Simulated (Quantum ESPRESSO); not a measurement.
# MnAu (P4/mmm) in Quantum ESPRESSO: further runs

Runs on MnAu. Level: PBEsol. Tasks: single point, equation of state.

Program: Quantum ESPRESSO 7.5. These are calculated values, not measurements. Logs are shortened: lines on timing, memory, paths and dates and some standing lists are left out, and cuts for length are marked.

## Step 1: Starting point

Symmetry: P4/mmm, No. 123, tetragonal system. The conventional cell has a = 3.189 Å, b = 3.189 Å, c = 3.310 Å, α = 90.00°, β = 90.00°, γ = 90.00°. Around Au (site symmetry 4/mmm) lie 8 Mn at 2.80 Å and 4 Au at 3.19 Å. Around Mn (site symmetry 4/mmm) lie 8 Au at 2.80 Å and 4 Mn at 3.19 Å.

The cell comes from a database or a generator and needn't be the stable form of this composition.

## Step 2: Single point, PBEsol, collinear spin, ferromagnetic start, 15.82 Å³/atom

File pw.in:

```
&CONTROL
  calculation = 'scf'
  prefix = 'pwscf'
  outdir = './tmp'
  pseudo_dir = './pseudo'
  tprnfor = .true.
  tstress = .true.
  disk_io = 'nowf'
/
&SYSTEM
  ibrav = 0
  nat = 2
  ntyp = 2
  ecutwfc = 45
  ecutrho = 360
  nbnd = 23
  occupations = 'smearing'
  smearing = 'fd'
  degauss = 0.00367493
  nspin = 2
  starting_magnetization(1) = 0
  starting_magnetization(2) = 0.2667
/
&ELECTRONS
  conv_thr = 4d-10
  electron_maxstep = 120
  mixing_beta = 0.3
/
ATOMIC_SPECIES
Au   196.9666 au_pbesol_v1.uspp.F.UPF
Mn    54.9380 mn_pbesol_v1.5.uspp.F.UPF
CELL_PARAMETERS angstrom
   3.1236307145    0.0000000000    0.0000000000
   0.0000000000    3.1236307145    0.0000000000
   0.0000000000    0.0000000000    3.2422958166
ATOMIC_POSITIONS crystal
Au     0.0000000000    0.0000000000    0.0000000000
Mn     0.5000000000    0.5000000000    0.5000000000
K_POINTS automatic
8 8 8 0 0 0
```

Potentials or basis: GBRV 1.5 PBEsol.

Run with:

```
$ OMP_NUM_THREADS=1 mpirun -n 2 pw.x -nk 2 -in pw.in > pw.out
```

pw.out:

```text
This program is part of the open-source Quantum ESPRESSO suite
     for quantum simulation of materials; please cite
[... 13 lines left out ...]
     --------------------
     sticks:   dense  smooth     PW     G-vecs:    dense   smooth      PW
     Sum         997     497    161                24593     8699    1607

     Using Slab Decomposition

     bravais-lattice index     =            0
     lattice parameter (alat)  =       5.9028  a.u.
     unit-cell volume          =     213.4856 (a.u.)^3
     number of atoms/cell      =            2
     number of atomic types    =            2
     number of electrons       =        26.00
     number of Kohn-Sham states=           23
     kinetic-energy cutoff     =      45.0000  Ry
     charge density cutoff     =     360.0000  Ry
     scf convergence threshold =      4.0E-10
     mixing beta               =       0.3000
     number of iterations used =            8  plain     mixing
     Exchange-correlation= SLA  PW   PSX  PSC
                           (   1   4  10   8   0   0   0)

     celldm(1)=   5.902807  celldm(2)=   0.000000  celldm(3)=   0.000000
     celldm(4)=   0.000000  celldm(5)=   0.000000  celldm(6)=   0.000000

     crystal axes: (cart. coord. in units of alat)
               a(1) = (   1.000000   0.000000   0.000000 )
               a(2) = (   0.000000   1.000000   0.000000 )
               a(3) = (   0.000000   0.000000   1.037989 )

     reciprocal axes: (cart. coord. in units 2 pi/alat)
               b(1) = (  1.000000  0.000000  0.000000 )
               b(2) = (  0.000000  1.000000  0.000000 )
               b(3) = (  0.000000  0.000000  0.963401 )

     PseudoPot. # 1 for Au read from file:
     au_pbesol_v1.uspp.F.UPF
     Pseudo is Ultrasoft + core correction, Zval = 11.0
     Generated by new atomic code, or converted to UPF format
     Using radial grid of  985 points,  7 beta functions with:
                l(1) =   0
                l(2) =   0
                l(3) =   1
                l(4) =   1
                l(5) =   2
                l(6) =   2
                l(7) =   3
     Q(r) pseudized with  6 coefficients,  rinner =    1.900   1.900   1.900
                                                       1.900   1.900   1.900
                                                       1.900

     PseudoPot. # 2 for Mn read from file:
     mn_pbesol_v1.5.uspp.F.UPF
     Pseudo is Ultrasoft + core correction, Zval = 15.0
     Generated by new atomic code, or converted to UPF format
     Using radial grid of  859 points,  6 beta functions with:
                l(1) =   0
                l(2) =   0
                l(3) =   1
                l(4) =   1
                l(5) =   2
                l(6) =   2
     Q(r) pseudized with  8 coefficients,  rinner =    0.950   0.950   0.950
                                                       0.950   0.950

     atomic species   valence    mass     pseudopotential
     Au               11.00   196.96660     Au( 1.00)
     Mn               15.00    54.93800     Mn( 1.00)

     Starting magnetic structure
     atomic species   magnetization
     Au              0.000
     Mn              0.267

     16 Sym. Ops., with inversion, found

   Cartesian axes

     site n.     atom                  positions (alat units)
         1        Au     tau(   1) = (   0.0000000   0.0000000   0.0000000  )
         2        Mn     tau(   2) = (   0.5000000   0.5000000   0.5189947  )

     number of k points=    75  Fermi-Dirac smearing, width (Ry)=  0.0037
                       cart. coord. in units 2pi/alat
        k(    1) = (   0.0000000   0.0000000   0.0000000), wk =   0.0019531
        k(    2) = (   0.0000000   0.0000000   0.1204251), wk =   0.0039062
        k(    3) = (   0.0000000   0.0000000   0.2408502), wk =   0.0039062
        k(    4) = (   0.0000000   0.0000000   0.3612753), wk =   0.0039062
        k(    5) = (   0.0000000   0.0000000  -0.4817005), wk =   0.0019531
        k(    6) = (   0.0000000   0.1250000   0.0000000), wk =   0.0078125
[... 67 lines left out ...]
        k(   74) = (  -0.5000000  -0.5000000   0.3612753), wk =   0.0039062
        k(   75) = (  -0.5000000  -0.5000000  -0.4817005), wk =   0.0019531

     Dense  grid:    24593 G-vectors     FFT dimensions: (  36,  36,  40)

     Smooth grid:     8699 G-vectors     FFT dimensions: (  25,  25,  27)

     Check: negative core charge=   -0.000009
     Generating pointlists ...
     new r_m :   0.3618 (alat units)  2.1357 (a.u.) for type    1
     new r_m :   0.3618 (alat units)  2.1357 (a.u.) for type    2

     Initial potential from superposition of free atoms

     starting charge      25.4998, renormalised to      26.0000
     Starting wfcs are   22 randomized atomic wfcs +    1 random wfcs

     Self-consistent Calculation

     iteration #  1     ecut=    45.00 Ry     beta= 0.30
     Davidson diagonalization with overlap
     ethr =  1.00E-02,  avg # of iterations =  4.5

     total energy              =    -325.72916555 Ry
     estimated scf accuracy    <       0.60574299 Ry

     total magnetization       =     3.86 Bohr mag/cell
     absolute magnetization    =     3.90 Bohr mag/cell

     iteration #  2     ecut=    45.00 Ry     beta= 0.30
     Davidson diagonalization with overlap
     ethr =  2.33E-03,  avg # of iterations =  1.8

     total energy              =    -325.81003155 Ry
     estimated scf accuracy    <       0.02712604 Ry

     total magnetization       =     3.93 Bohr mag/cell
     absolute magnetization    =     4.01 Bohr mag/cell

     iteration #  3     ecut=    45.00 Ry     beta= 0.30
     Davidson diagonalization with overlap
     ethr =  1.04E-04,  avg # of iterations =  2.9

     total energy              =    -325.81625227 Ry
     estimated scf accuracy    <       0.00659959 Ry

     total magnetization       =     3.95 Bohr mag/cell
     absolute magnetization    =     4.04 Bohr mag/cell

     iteration #  4     ecut=    45.00 Ry     beta= 0.30
     Davidson diagonalization with overlap
     ethr =  2.54E-05,  avg # of iterations =  3.2

     negative rho (up, down):  0.000E+00 1.080E-04

     total energy              =    -325.81854064 Ry
     estimated scf accuracy    <       0.00350077 Ry

     total magnetization       =     3.96 Bohr mag/cell
     absolute magnetization    =     4.07 Bohr mag/cell

     iteration #  5     ecut=    45.00 Ry     beta= 0.30
     Davidson diagonalization with overlap
     ethr =  1.35E-05,  avg # of iterations =  1.9

     negative rho (up, down):  0.000E+00 1.693E-04

     total energy              =    -325.81880566 Ry
     estimated scf accuracy    <       0.00033267 Ry

     total magnetization       =     3.97 Bohr mag/cell
     absolute magnetization    =     4.10 Bohr mag/cell

     iteration #  6     ecut=    45.00 Ry     beta= 0.30
     Davidson diagonalization with overlap
     c_bands:  1 eigenvalues not converged
     ethr =  1.28E-06,  avg # of iterations =  6.2

     negative rho (up, down):  0.000E+00 1.753E-04

     total energy              =    -325.81890864 Ry
     estimated scf accuracy    <       0.00006076 Ry

     total magnetization       =     3.97 Bohr mag/cell
     absolute magnetization    =     4.11 Bohr mag/cell

     iteration #  7     ecut=    45.00 Ry     beta= 0.30
     Davidson diagonalization with overlap
     ethr =  2.34E-07,  avg # of iterations =  2.1

     negative rho (up, down):  0.000E+00 1.739E-04

     total energy              =    -325.81892470 Ry
     estimated scf accuracy    <       0.00000556 Ry

     total magnetization       =     3.98 Bohr mag/cell
     absolute magnetization    =     4.12 Bohr mag/cell

     iteration #  8     ecut=    45.00 Ry     beta= 0.30
     Davidson diagonalization with overlap
     ethr =  2.14E-08,  avg # of iterations =  2.2

     negative rho (up, down):  0.000E+00 1.747E-04

     total energy              =    -325.81892606 Ry
     estimated scf accuracy    <       0.00000094 Ry

     total magnetization       =     3.98 Bohr mag/cell
     absolute magnetization    =     4.12 Bohr mag/cell

     iteration #  9     ecut=    45.00 Ry     beta= 0.30
     Davidson diagonalization with overlap
     ethr =  3.63E-09,  avg # of iterations =  2.0

     negative rho (up, down):  0.000E+00 1.747E-04

     total energy              =    -325.81892627 Ry
     estimated scf accuracy    <       0.00000010 Ry

     total magnetization       =     3.98 Bohr mag/cell
     absolute magnetization    =     4.12 Bohr mag/cell

     iteration # 10     ecut=    45.00 Ry     beta= 0.30
     Davidson diagonalization with overlap
     ethr =  3.87E-10,  avg # of iterations =  3.3

     negative rho (up, down):  0.000E+00 1.748E-04

     total energy              =    -325.81892632 Ry
     estimated scf accuracy    <       0.00000001 Ry

     total magnetization       =     3.98 Bohr mag/cell
     absolute magnetization    =     4.12 Bohr mag/cell

     iteration # 11     ecut=    45.00 Ry     beta= 0.30
     Davidson diagonalization with overlap
     ethr =  4.41E-11,  avg # of iterations =  2.3

     negative rho (up, down):  0.000E+00 1.749E-04

     total energy              =    -325.81892633 Ry
     estimated scf accuracy    <          1.5E-09 Ry

     total magnetization       =     3.98 Bohr mag/cell
     absolute magnetization    =     4.12 Bohr mag/cell

     iteration # 12     ecut=    45.00 Ry     beta= 0.30
     Davidson diagonalization with overlap
     ethr =  5.90E-12,  avg # of iterations =  2.3

     negative rho (up, down):  0.000E+00 1.748E-04

     total energy              =    -325.81892633 Ry
     estimated scf accuracy    <          4.3E-10 Ry

     total magnetization       =     3.98 Bohr mag/cell
     absolute magnetization    =     4.12 Bohr mag/cell

     iteration # 13     ecut=    45.00 Ry     beta= 0.30
     Davidson diagonalization with overlap
     ethr =  1.65E-12,  avg # of iterations =  2.0

     negative rho (up, down):  0.000E+00 1.748E-04

     Magnetic moment per site  (integrated on atomic sphere of radius R)
     atom   1 (R=0.362)  charge=  9.0290  magn=  0.0833
     atom   2 (R=0.362)  charge= 13.5786  magn=  3.8032

     End of self-consistent calculation

     Number of k-points >= 100: set verbosity='high' to print the bands.

     the Fermi energy is    15.4864 ev

!    total energy              =    -325.81892633 Ry
     estimated scf accuracy    <          1.1E-11 Ry
     smearing contrib. (-TS)   =      -0.00071114 Ry
     internal energy E=F+TS    =    -325.81821519 Ry

     The total energy is F=E-TS. E is the sum of the following terms:
     one-electron contribution =     -98.54339770 Ry
     hartree contribution      =      69.62089535 Ry
     xc contribution           =     -88.36713494 Ry
     ewald contribution        =    -208.52857790 Ry

     total magnetization       =     3.98 Bohr mag/cell
     absolute magnetization    =     4.12 Bohr mag/cell

     convergence has been achieved in  13 iterations

     negative rho (up, down):  0.000E+00 1.748E-04

     Forces acting on atoms (cartesian axes, Ry/au):

     atom    1 type  1   force =     0.00000000    0.00000000    0.00000000
     atom    2 type  2   force =     0.00000000    0.00000000    0.00000000

     Total force =     0.000000     Total SCF correction =     0.000000

     Computing stress (Cartesian axis) and pressure

     negative rho (up, down):  0.000E+00 1.748E-04
          total   stress  (Ry/bohr**3)                   (kbar)     P=      -15.59
  -0.00008633   0.00000000   0.00000000          -12.70        0.00        0.00
   0.00000000  -0.00008633   0.00000000            0.00      -12.70        0.00
   0.00000000   0.00000000  -0.00014536            0.00        0.00      -21.38

=------------------------------------------------------------------------------=
   JOB DONE.
=------------------------------------------------------------------------------=
```

It took 28 s on 2 MPI ranks of Intel Xeon Platinum 8488C (Sapphire Rapids), shared host; peak memory 0.32 GiB.

What came out:

```yaml
Free_energy: -4432.9923 eV
Pressure: -1.6 GPa
Band_gap_on_the_k_mesh: none (metal or under the smearing width)
Net_moment: 3.98 μB per cell
Absolute_moment: 4.12 μB per cell
Site_moments: Au +0.08; Mn +3.80 μB
Valence_electrons_inside_the_program's_atomic_spheres: Au 9.03; Mn 13.58
```

## Step 3: Single point, PBEsol, collinear spin, ferromagnetic start, 16.15 Å³/atom

Edit pw.in of step 2 so:

```diff
@@ -32,5 +32,5 @@
 CELL_PARAMETERS angstrom
-   3.1236307145    0.0000000000    0.0000000000
-   0.0000000000    3.1236307145    0.0000000000
-   0.0000000000    0.0000000000    3.2422958166
+   3.1456288387    0.0000000000    0.0000000000
+   0.0000000000    3.1456288387    0.0000000000
+   0.0000000000    0.0000000000    3.2651296380
 ATOMIC_POSITIONS crystal
```

Potentials or basis: GBRV 1.5 PBEsol.

Run with:

```
$ OMP_NUM_THREADS=1 mpirun -n 2 pw.x -nk 2 -in pw.in > pw.out
```

It took 30 s on 2 MPI ranks of Intel Xeon Platinum 8488C (Sapphire Rapids), shared host; peak memory 0.34 GiB.

Results (log left out):

- Free energy: -4432.9814 eV
- Pressure: -3.9 GPa
- Band gap on the k mesh: none (metal or under the smearing width)
- Net moment: 4.03 μB per cell
- Absolute moment: 4.18 μB per cell
- Site moments: Au +0.08; Mn +3.86 μB
- Valence electrons inside the program's atomic spheres: Au 9.07; Mn 13.58

## Step 4: Single point, PBEsol, collinear spin, ferromagnetic start, 16.49 Å³/atom

Edit pw.in of step 3 so:

```diff
@@ -32,5 +32,5 @@
 CELL_PARAMETERS angstrom
-   3.1456288387    0.0000000000    0.0000000000
-   0.0000000000    3.1456288387    0.0000000000
-   0.0000000000    0.0000000000    3.2651296380
+   3.1673235162    0.0000000000    0.0000000000
+   0.0000000000    3.1673235162    0.0000000000
+   0.0000000000    0.0000000000    3.2876484850
 ATOMIC_POSITIONS crystal
```

Run with:

```
$ OMP_NUM_THREADS=1 mpirun -n 2 pw.x -nk 2 -in pw.in > pw.out
```

Run time: 29 s. Hardware: 2 MPI ranks of Intel Xeon Platinum 8488C (Sapphire Rapids), shared host; peak memory 0.34 GiB.

It converged, with:

```yaml
Free_energy: -4432.9611 eV
Pressure: -6.0 GPa
Band_gap_on_the_k_mesh: none (metal or under the smearing width)
Net_moment: 4.09 μB per cell
Absolute_moment: 4.23 μB per cell
Site_moments: Au +0.08; Mn +3.91 μB
Valence_electrons_inside_the_program's_atomic_spheres: Au 9.11; Mn 13.59
```

## Step 5: Single point, PBEsol, collinear spin, ferromagnetic start, 16.83 Å³/atom

Edit pw.in of step 4 so:

```diff
@@ -32,5 +32,5 @@
 CELL_PARAMETERS angstrom
-   3.1673235162    0.0000000000    0.0000000000
-   0.0000000000    3.1673235162    0.0000000000
-   0.0000000000    0.0000000000    3.2876484850
+   3.1887250000    0.0000000000    0.0000000000
+   0.0000000000    3.1887250000    0.0000000000
+   0.0000000000    0.0000000000    3.3098630000
 ATOMIC_POSITIONS crystal
```

Run with:

```
$ OMP_NUM_THREADS=1 mpirun -n 2 pw.x -nk 2 -in pw.in > pw.out
```

Wall time 31 s (2 MPI ranks of Intel Xeon Platinum 8488C (Sapphire Rapids), shared host); peak memory 0.36 GiB.

The run converged. Its results:

```
Free energy                                           : -4432.9325 eV
Pressure                                              : -7.9 GPa
Band gap on the k mesh                                : none (metal or under the smearing width)
Net moment                                            : 4.14 μB per cell
Absolute moment                                       : 4.28 μB per cell
Site moments                                          : Au +0.08; Mn +3.96 μB
Valence electrons inside the program's atomic spheres : Au 9.15; Mn 13.60
```

## Step 6: Single point, PBEsol, collinear spin, ferromagnetic start, 17.16 Å³/atom

Edit pw.in of step 5 so:

```diff
@@ -32,5 +32,5 @@
 CELL_PARAMETERS angstrom
-   3.1887250000    0.0000000000    0.0000000000
-   0.0000000000    3.1887250000    0.0000000000
-   0.0000000000    0.0000000000    3.3098630000
+   3.2098429995    0.0000000000    0.0000000000
+   0.0000000000    3.2098429995    0.0000000000
+   0.0000000000    0.0000000000    3.3317832613
 ATOMIC_POSITIONS crystal
```

Potentials or basis: GBRV 1.5 PBEsol.

Run with:

```
$ OMP_NUM_THREADS=1 mpirun -n 2 pw.x -nk 2 -in pw.in > pw.out
```

Run time: 28 s. Hardware: 2 MPI ranks of Intel Xeon Platinum 8488C (Sapphire Rapids), shared host; peak memory 0.36 GiB.

Results (log left out):

```
Free energy                                           : -4432.8964 eV
Pressure                                              : -9.6 GPa
Band gap on the k mesh                                : none (metal or under the smearing width)
Net moment                                            : 4.18 μB per cell
Absolute moment                                       : 4.32 μB per cell
Site moments                                          : Au +0.08; Mn +4.00 μB
Valence electrons inside the program's atomic spheres : Au 9.19; Mn 13.60
```

## Step 7: Single point, PBEsol, collinear spin, ferromagnetic start, 17.50 Å³/atom

Edit pw.in of step 6 so:

```diff
@@ -32,5 +32,5 @@
 CELL_PARAMETERS angstrom
-   3.2098429995    0.0000000000    0.0000000000
-   0.0000000000    3.2098429995    0.0000000000
-   0.0000000000    0.0000000000    3.3317832613
+   3.2306867199    0.0000000000    0.0000000000
+   0.0000000000    3.2306867199    0.0000000000
+   0.0000000000    0.0000000000    3.3534188238
 ATOMIC_POSITIONS crystal
```

Run with:

```
$ OMP_NUM_THREADS=1 mpirun -n 2 pw.x -nk 2 -in pw.in > pw.out
```

It took 35 s on 2 MPI ranks of Intel Xeon Platinum 8488C (Sapphire Rapids), shared host; peak memory 0.36 GiB.

It converged, with:

```
Free energy                                           : -4432.8536 eV
Pressure                                              : -11.1 GPa
Band gap on the k mesh                                : none (metal or under the smearing width)
Net moment                                            : 4.22 μB per cell
Absolute moment                                       : 4.35 μB per cell
Site moments                                          : Au +0.08; Mn +4.04 μB
Valence electrons inside the program's atomic spheres : Au 9.23; Mn 13.61
```

## Step 8: Single point, PBEsol, collinear spin, ferromagnetic start, 17.84 Å³/atom

Edit pw.in of step 7 so:

```diff
@@ -32,5 +32,5 @@
 CELL_PARAMETERS angstrom
-   3.2306867199    0.0000000000    0.0000000000
-   0.0000000000    3.2306867199    0.0000000000
-   0.0000000000    0.0000000000    3.3534188238
+   3.2512648972    0.0000000000    0.0000000000
+   0.0000000000    3.2512648972    0.0000000000
+   0.0000000000    0.0000000000    3.3747787553
 ATOMIC_POSITIONS crystal
```

Run with:

```
$ OMP_NUM_THREADS=1 mpirun -n 2 pw.x -nk 2 -in pw.in > pw.out
```

Run time: 36 s. Hardware: 2 MPI ranks of Intel Xeon Platinum 8488C (Sapphire Rapids), shared host; peak memory 0.36 GiB.

It converged, with:

* Free energy: -4432.8047 eV
* Pressure: -12.5 GPa
* Band gap on the k mesh: none (metal or under the smearing width)
* Net moment: 4.25 μB per cell
* Absolute moment: 4.38 μB per cell
* Site moments: Au +0.08; Mn +4.07 μB
* Valence electrons inside the program's atomic spheres: Au 9.26; Mn 13.61

## Step 9: Equation of state, PBEsol, collinear spin, ferromagnetic start

Potentials or basis: GBRV 1.5 PBEsol.

This step only gathers the single runs of the series.

What came out:

* Equilibrium volume: 15.63 Å³/atom (rough: see the caveat)
* Bulk modulus at fixed shape and positions: 121 GPa (rough)

Energy against volume, from the lowest point:
```tsv
volume (Å³/atom)	energy (meV/atom)
15.818	0.00
16.154	5.48
16.491	15.64
16.827	29.92
17.164	47.96
17.500	69.36
17.837	93.83
```

Caveat: the minimum lies near or beyond the end of the volumes run; the cell was scaled at fixed shape and fractional positions, which overstates the stiffness of a crystal with free parameters, most of all of layers and chains. Spin-orbit coupling is left out, which matters for the levels of Au.
